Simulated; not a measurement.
# ReSe2 (P-1): a series of runs, part 2 of 2

The steps go on from the part before.

## (3) Band structure, PBEsol

input.yaml reads:

```yaml
crystal:
  lattice:
    - [6.6065, 0.0, 0.0]
    - [-3.2505440691, 5.881070261, 0.0]
    - [-1.7331874072, -1.2020717223, 6.3879812794]
  atoms:
    - { symbol: Re, position: [0.2526, 0.6973, 0.5057] }
    - { symbol: Re, position: [0.7474, 0.3027, 0.4943] }
    - { symbol: Re, position: [0.6962, 0.698, 0.5063] }
    - { symbol: Re, position: [0.3038, 0.302, 0.4937] }
    - { symbol: Se, position: [0.0107, 0.8779, 0.2911] }
    - { symbol: Se, position: [0.9893, 0.1221, 0.7089] }
    - { symbol: Se, position: [0.017, 0.638, 0.778] }
    - { symbol: Se, position: [0.983, 0.362, 0.222] }
    - { symbol: Se, position: [0.5125, 0.64, 0.7772] }
    - { symbol: Se, position: [0.4875, 0.36, 0.2228] }
    - { symbol: Se, position: [0.5107, 0.8779, 0.2911] }
    - { symbol: Se, position: [0.4893, 0.1221, 0.7089] }
hamiltonian:
  xc: pbesol
  pseudopotentials: { kind: paw }
kpoints:
  mp_grid: { grid: [5, 5, 4] }
  band_path:
    path:
      - [[0.0, 0.0, -0.5], [0.0, 0.0, 0.0], [0.0, 0.5, 0.0]]
      - [[0.0, 0.5, -0.5], [0.0, 0.0, 0.0], [0.5, -0.5, 0.0]]
      - [[0.5, -0.5, -0.5], [0.0, 0.0, 0.0], [0.5, 0.0, 0.0]]
      - [[0.5, 0.0, -0.5], [0.0, 0.0, 0.0]]
    npoints: 10
scf:
  occupations: { method: fermi_dirac, width: 0.05 }
  n_extra_bands: 30
output:
  forces: true
  stress: true
  eigenvalues: true
  fatbands: false
```

Potentials or basis: built-in PAW.

Started as:

```bash
$ dft run input.yaml --threads 4 --pin off --max-ram 11264MiB --backend cpu --events-out ev --progress --plain --runs-dir out
```

The log of the run:

```text
[... 82 lines left out ...]
  k-point 1: bands = ["-67.8367", "-67.8028", "-67.8017", "-67.7982", "-35.8688", "-35.8669", "-35.8638", "-35.8633", "-35.8579", "-35.8578", "-35.8350", "-35.8336", "-35.8288", "-35.8285", "-35.7188", "-35.7187", "-35.7185", "-35.7184", "-35.6967", "-35.6959", "-35.6893", "-35.6891", "-35.6810", "-35.6808", "-35.5993", "-35.5990", "-35.5884", "-35.5882", "-35.5422", "-35.5408", "-35.5316", "-35.5315", "-35.5103", "-35.5102", "-35.1785", "-35.1784", "-35.1771", "-35.1769", "-35.1422", "-35.1419", "-35.1317", "-35.1309", "-35.1211", "-35.1204", "-30.0199", "-29.9791", "-29.8987", "-29.8053", "-29.7770", "-29.7515", "-29.7146", "-29.6951", "-29.6718", "-29.6145", "-29.5828", "-29.4718", "-2.8921", "-1.7123", "-1.2589", "-1.0208", "-0.9339", "-0.6360", "-0.2816", "-0.1539", "5.2281", "5.2893", "5.3194", "5.7868", "6.8076", "6.9591", "7.1631", "7.3485", "7.6129", "8.1337", "8.4656", "8.4988", "8.6358", "8.6776", "8.7957", "9.0427", "9.3100", "9.4076", "9.6992", "9.8111", "10.0257", "10.5448", "10.7479", "10.8036", "10.8725", "11.4391", "11.5289", "11.9230", "12.2080", "12.2243", "13.3228", "13.8628", "13.8862", "14.0226", "14.2736", "14.5067", "14.7897", "15.1286", "15.3589", "15.6304", "15.7091", "15.8321", "15.9827", "16.1868", "16.6457", "16.7748", "17.1414", "17.5980", "18.3142", "18.7864", "19.2274", "19.4615", "19.6834", "20.0426", "20.2241", "20.5325", "20.6935", "21.0209", "21.9787", "22.5087"]
  k-point 2: bands = ["-67.8367", "-67.8028", "-67.8017", "-67.7982", "-35.8688", "-35.8669", "-35.8637", "-35.8633", "-35.8579", "-35.8578", "-35.8349", "-35.8337", "-35.8287", "-35.8286", "-35.7188", "-35.7186", "-35.7185", "-35.7184", "-35.6965", "-35.6961", "-35.6893", "-35.6891", "-35.6810", "-35.6807", "-35.5993", "-35.5990", "-35.5884", "-35.5882", "-35.5422", "-35.5408", "-35.5316", "-35.5315", "-35.5103", "-35.5102", "-35.1785", "-35.1784", "-35.1771", "-35.1769", "-35.1422", "-35.1419", "-35.1317", "-35.1309", "-35.1211", "-35.1204", "-30.0199", "-29.9791", "-29.8987", "-29.8053", "-29.7770", "-29.7515", "-29.7146", "-29.6951", "-29.6718", "-29.6145", "-29.5828", "-29.4718", "-2.7845", "-1.8423", "-1.2358", "-1.0519", "-0.9579", "-0.6416", "-0.2785", "-0.1668", "5.1764", "5.2115", "5.3568", "6.3122", "6.8847", "6.9217", "7.1696", "7.2257", "7.7581", "8.0830", "8.3954", "8.4242", "8.6589", "8.6688", "8.9308", "9.0757", "9.0874", "9.4155", "9.4923", "9.7682", "9.9937", "10.5639", "10.6649", "10.7826", "10.9074", "11.5067", "11.6636", "11.6975", "12.1606", "12.2375", "13.1797", "13.8766", "13.8787", "13.9555", "14.2727", "14.3862", "14.7754", "15.3441", "15.4067", "15.6611", "15.7774", "15.8107", "16.1136", "16.1203", "16.2889", "17.0489", "17.2651", "17.5127", "18.1933", "18.7588", "19.4349", "19.7759", "19.9408", "20.1338", "20.2122", "20.3137", "20.7468", "21.5845", "21.7561", "22.0343"]
  k-point 50: bands = ["-67.8361", "-67.8064", "-67.7989", "-67.7980", "-35.8688", "-35.8669", "-35.8638", "-35.8633", "-35.8579", "-35.8578", "-35.8350", "-35.8336", "-35.8288", "-35.8285", "-35.7188", "-35.7187", "-35.7185", "-35.7184", "-35.6967", "-35.6959", "-35.6893", "-35.6891", "-35.6810", "-35.6808", "-35.5993", "-35.5990", "-35.5884", "-35.5882", "-35.5422", "-35.5408", "-35.5316", "-35.5315", "-35.5103", "-35.5102", "-35.1785", "-35.1784", "-35.1771", "-35.1769", "-35.1422", "-35.1419", "-35.1317", "-35.1309", "-35.1211", "-35.1204", "-30.0090", "-29.9702", "-29.8607", "-29.8156", "-29.7866", "-29.7759", "-29.7145", "-29.7035", "-29.6905", "-29.5959", "-29.5874", "-29.4739", "-2.5246", "-1.6362", "-1.4430", "-1.1616", "-1.0246", "-0.7953", "-0.5046", "-0.1373", "5.8235", "5.9540", "5.9917", "6.3279", "6.6340", "6.8052", "7.1042", "7.4401", "7.6665", "7.8245", "8.1415", "8.1940", "8.3541", "8.5704", "8.8051", "9.1254", "9.1363", "9.2634", "9.5496", "9.6766", "10.0722", "10.1981", "10.3761", "10.7523", "10.8648", "11.0946", "11.2553", "11.4968", "12.0446", "12.1901", "13.2565", "13.6798", "13.8273", "14.0518", "14.1145", "14.4247", "14.4718", "14.6115", "14.8040", "15.1147", "15.4695", "15.7666", "16.0244", "16.2284", "17.5040", "18.1137", "18.2135", "18.6687", "19.6783", "19.8364", "20.0299", "20.4166", "20.6260", "20.9365", "21.0643", "21.1751", "21.2333", "21.3802", "21.4820", "21.8447"]
```

bands.tsv:

```text
[... 96 lines left out ...]
```

It took 68 s on 4 threads of Intel Xeon at 2.50GHz (Skylake/Cascade Lake), shared host; peak memory 1.6 GiB.

Results:

```
Free energy             : -86346.4776 eV
Pressure                : 2.4 GPa
Largest force           : 2.553 eV/Å
Band gap on the k mesh  : 0.70 eV, indirect (least direct gap 0.88 eV)
Band gap along the path : 0.68 eV, indirect (least direct gap 0.94 eV)
```

Forces in eV/Å, atoms in the order of the input:
```
Re  -1.123 -1.017 -0.957
Re   1.123  1.017  0.957
Re   1.412  0.814  0.157
Re  -1.412 -0.814 -0.157
Se   0.156 -0.564  0.655
Se  -0.156  0.564 -0.655
Se  -0.314  0.477 -1.080
Se   0.314 -0.477  1.080
Se   0.624 -0.965  2.280
Se  -0.624  0.965 -2.280
Se  -0.405  1.344 -1.393
Se   0.405 -1.344  1.393
```

Levels at the corners of the path, in eV from the valence-band top:
| point | band 91 | band 92 | band 93 | band 94 | band 95 | band 96 | band 97 | band 98 |
| --- | --- | --- | --- | --- | --- | --- | --- | --- |
| X | -0.77 | -0.74 | -0.28 | -0.20 | 0.74 | 1.44 | 1.44 | 1.52 |
| Γ | -0.94 | -0.35 | -0.22 | -0.18 | 1.06 | 1.43 | 1.43 | 1.64 |
| Y | -1.42 | -1.05 | -0.67 | -0.23 | 1.08 | 1.10 | 1.29 | 1.55 |
| L | -1.39 | -0.78 | -0.53 | -0.40 | 0.95 | 1.28 | 1.31 | 1.54 |
| Γ | -0.94 | -0.35 | -0.22 | -0.18 | 1.06 | 1.43 | 1.43 | 1.64 |
| Z | -0.96 | -0.87 | -0.82 | -0.49 | 0.68 | 1.11 | 1.32 | 1.37 |
| N | -1.41 | -0.97 | -0.72 | -0.34 | 0.81 | 1.21 | 1.29 | 1.65 |
| Γ | -0.94 | -0.35 | -0.22 | -0.18 | 1.06 | 1.43 | 1.43 | 1.64 |
| M | -1.23 | -1.16 | -0.63 | -0.21 | 0.93 | 1.07 | 1.20 | 1.38 |
| R | -0.93 | -0.88 | -0.50 | -0.06 | 1.10 | 1.15 | 1.20 | 1.39 |
| Γ | -0.94 | -0.35 | -0.22 | -0.18 | 1.06 | 1.43 | 1.43 | 1.64 |

Caveat: spin-orbit coupling is left out, which moves the levels of the heavy elements; the PAW data sets come from PBE, with cores solved anew for the run's functional, which leaves a small shift of forces and pressure; forces of over 1 eV/Å show positions far from the minimum, so gaps and moduli don't describe the material at rest. PBEsol gaps usually lie below the measured ones, often by a third to a half.

## (4) Band structure, RPBE

input.yaml: that of step 3 with these lines changed.

```diff
@@ -19,3 +19,3 @@
 hamiltonian:
-  xc: pbesol
+  xc: rpbe
   pseudopotentials: { kind: paw }
@@ -38 +38,5 @@
   fatbands: false
+  write_density: true
+  write_potential: true
+  elf: true
+  volumetric_format: npy
```

Started as:

```bash
$ dft run input.yaml --threads 4 --pin off --max-ram 11264MiB --backend cpu --events-out ev --progress --plain --runs-dir out
```

Wall time 73 s (4 threads of Intel Xeon at 2.50GHz (Skylake/Cascade Lake), shared host); peak memory 2 GiB.

Results (log left out):

| Item | Value |
| --- | --- |
| Free energy | -87327.8960 eV |
| Pressure | 9.7 GPa |
| Largest force | 3.067 eV/Å |
| Band gap on the k mesh | 0.74 eV, indirect (least direct gap 0.90 eV) |
| Band gap along the path | 0.73 eV, indirect (least direct gap 0.95 eV) |

Forces on the atoms (eV/Å):
```
Re  -1.305 -0.937 -0.965
Re   1.305  0.937  0.965
Re   1.598  0.987  0.175
Re  -1.598 -0.987 -0.175
Se   0.140 -0.562  0.345
Se  -0.140  0.562 -0.345
Se  -0.304  0.553 -0.691
Se   0.304 -0.553  0.691
Se   0.627 -0.972  2.840
Se  -0.627  0.972 -2.840
Se  -0.401  1.463 -1.825
Se   0.401 -1.463  1.825
```

Stress tensor (GPa, compression positive):
```
 7.83 -1.20  1.31
-1.20  9.79 -2.69
 1.31 -2.69 11.62
```

Levels at the corners of the path, in eV from the valence-band top:
```tsv
point	band 91	band 92	band 93	band 94	band 95	band 96	band 97	band 98
X	-0.77	-0.74	-0.28	-0.19	0.76	1.45	1.46	1.53
Γ	-0.93	-0.34	-0.23	-0.19	1.07	1.44	1.45	1.65
Y	-1.42	-1.06	-0.66	-0.24	1.13	1.14	1.32	1.62
L	-1.39	-0.78	-0.54	-0.40	1.00	1.30	1.36	1.58
Γ	-0.93	-0.34	-0.23	-0.19	1.07	1.44	1.45	1.65
Z	-0.96	-0.86	-0.83	-0.48	0.73	1.17	1.36	1.40
N	-1.40	-0.97	-0.72	-0.34	0.86	1.23	1.31	1.67
Γ	-0.93	-0.34	-0.23	-0.19	1.07	1.44	1.45	1.65
M	-1.23	-1.14	-0.63	-0.20	0.96	1.15	1.22	1.41
R	-0.92	-0.90	-0.51	-0.06	1.14	1.17	1.26	1.41
Γ	-0.93	-0.34	-0.23	-0.19	1.07	1.44	1.45	1.65
```

Caveat: spin-orbit coupling is left out, which moves the levels of the heavy elements; the PAW data sets come from PBE, with cores solved anew for the run's functional, which leaves a small shift of forces and pressure; forces of over 1 eV/Å show positions far from the minimum, so gaps and moduli don't describe the material at rest.

## (5) Overview

```tsv
level	gap on the mesh (eV)	pressure (GPa)	largest force (eV/Å)
LDA	0.69	-0.3	2.28
PBEsol	0.70	2.4	2.55
RPBE	0.74	9.7	3.07
```

Alike in all rows: task band structure; potentials or basis built-in PAW; no spin polarisation; cell as given; k mesh 5 × 5 × 4; cutoff (eV) 420; smearing fermi-dirac 0.05 eV.

On the cell as given the gap runs from 0.67 eV (LDA) to 0.73 eV (RPBE). The pressure there spans -0.3 GPa (LDA) to 9.7 GPa (RPBE); a positive pressure means that this level wants a larger cell, a negative one a smaller.

Caveats: spin-orbit coupling is left out, which moves the levels of the heavy elements; the PAW data sets come from PBE, with cores solved anew for the run's functional, which leaves a small shift of forces and pressure; forces of over 1 eV/Å show positions far from the minimum, so gaps and moduli don't describe the material at rest.

Total energies depend on the potentials used, so only differences within one code and one set of settings carry meaning.
